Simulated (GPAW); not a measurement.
The system is ScCu.

```xyz
2
Lattice="3.2560 0.0000 0.0000 0.0000 3.2560 0.0000 0.0000 0.0000 3.2560" Properties=species:S:1:pos:R:3 pbc="T T T"
Cu    0.0000    0.0000    0.0000
Sc    1.6280    1.6280    1.6280
```

| Property | Result |
| --- | --- |
| Program | GPAW 26.7.0 |
| Task | single point |
| Functional | PBE |
| Potentials or basis | GPAW PAW data sets (gpaw-data 1.2.1) |
| Cutoff | 600 eV |
| Basis | pw |
| k mesh | 8 × 8 × 8 |
| Occupations | fermi-dirac, width 0.05 eV |
| Spin | no spin polarisation |

On this cell: pressure 0.3 GPa; largest force zero by symmetry; band gap on the k mesh none (metal or under the smearing width).

The same run follows on a disturbed copy (atoms moved at random, drawn with an rms of 0.05 Å):

```
Cu Sc
1.0
     3.25600    0.00000    0.00000
     0.00000    3.25600    0.00000
     0.00000    0.00000    3.25600
Cu Sc
1 1
Direct
  0.98844 0.99976 0.99453
  0.48719 0.49766 0.50036
```

**Question.** What does the disturbed cell give?

**Answer.** The energy (extrapolated to zero smearing) moves by +0.4 meV/atom; pressure 0.3 GPa; largest force 0.070 eV/Å; band gap on the k mesh none (metal or under the smearing width).

Forces in eV/Å, atoms in the order of the input:
```
Cu  -0.014 -0.023  0.064
Sc   0.014  0.023 -0.064
```

Caveats: with these Cu and Au data sets, volumes or pressures lay over 1.5 % or 2 GPa off other programs in two to four cells of ten.

Run times: of two timed runs behind this (PBE single point; inputs of 2 atoms), the shorter took 17 s of wall time and the longer 1.9 min, on one thread of Arm Neoverse V2. The hosts were shared with other jobs, which can slow a run.
